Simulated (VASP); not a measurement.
ZnWO4:

```
Zn W O
1.0
     4.69860    0.00000    0.00000
     0.00000    5.72930    0.00000
    -0.05299    0.00000    4.93642
Zn W O
2 2 8
Direct
  0.50000 0.68400 0.25000
  0.50000 0.31600 0.75000
  0.00000 0.18258 0.25000
  0.00000 0.81742 0.75000
  0.21690 0.10510 0.93630
  0.78310 0.10510 0.56370
  0.78310 0.89490 0.06370
  0.21690 0.89490 0.43630
  0.25650 0.37770 0.39960
  0.74350 0.37770 0.10040
  0.74350 0.62230 0.60040
  0.25650 0.62230 0.89960
```

| Property | Result |
| --- | --- |
| Program | VASP 6.6.1 |
| Task | relaxation of cell and atoms |
| Functional | LDA |
| Potentials or basis | VASP PAW LDA potentials, release 64 (Zn, W_sv, O) |
| Cutoff | 600 eV |
| k mesh | 6 × 6 × 6 |
| Occupations | gaussian, width 0.03 eV |
| Spin | no spin polarisation |

At the start: pressure -6.6 GPa; volume 11.07 Å³/atom.

Question: Where does the relaxation end?

Answer: Over 22 steps the energy falls by 12.6 meV/atom and the volume is 10.61 Å³/atom (-4.2 %); space group P2/c (No. 13, to 0.05 Å).

Step by step:
```
step  energy change (eV)  largest force (eV/Å)  pressure (GPa)  volume (Å³)
   1              0.0000                0.2894           -6.58       132.89
   2              0.0271                1.1635            9.80       124.34
   3             -0.0943                0.5842            0.54       128.78
   4             -0.1284                0.6333           -0.33       126.95
   5             -0.1358                0.4395           -0.16       127.50
   6             -0.1243                0.8504            0.78       126.88
   7             -0.1414                0.1851            0.18       127.27
   8             -0.1457                0.1263           -0.04       127.33
   9             -0.1476                0.0889           -0.30       127.39
  10             -0.1488                0.1062            0.56       127.08
  11             -0.1488                0.1021            0.39       127.13
  12             -0.1501                0.0597            0.25       127.18
  13             -0.1505                0.0657            0.08       127.22
  14             -0.1507                0.0728           -0.05       127.29
  15             -0.1508                0.0221            0.01       127.26
  16             -0.1509                0.0184           -0.04       127.28
  17             -0.1510                0.0207           -0.12       127.34
  18             -0.1511                0.0145            0.00       127.31
  19             -0.1511                0.0204            0.07       127.28
  20             -0.1512                0.0118            0.03       127.29
  21             -0.1512                0.0151            0.02       127.30
  22             -0.1512                0.0077           -0.04       127.32
```

Final structure:
```
CELL_PARAMETERS angstrom
4.61225 0.00000 0.00905
0.00000 5.64769 0.00000
-0.04245 0.00000 4.88753
ATOMIC_POSITIONS crystal
Zn 0.50000 0.67382 0.25000
Zn 0.50000 0.32618 0.75000
W 0.00000 0.18040 0.25000
W 0.00000 0.81960 0.75000
O 0.21920 0.10615 0.93174
O 0.78080 0.10615 0.56826
O 0.78080 0.89385 0.06826
O 0.21920 0.89385 0.43174
O 0.25952 0.37853 0.40375
O 0.74048 0.37853 0.09625
O 0.74048 0.62147 0.59625
O 0.25952 0.62147 0.90375
```

Run time: the LDA cell relaxation behind this (12 atoms in its input) needed 20 min on 4 MPI ranks of Intel Xeon Platinum 8559C (Emerald Rapids). Command: `mpirun -np 4 vasp_std > vasp.out`. The host was shared with other jobs, which can slow a run.
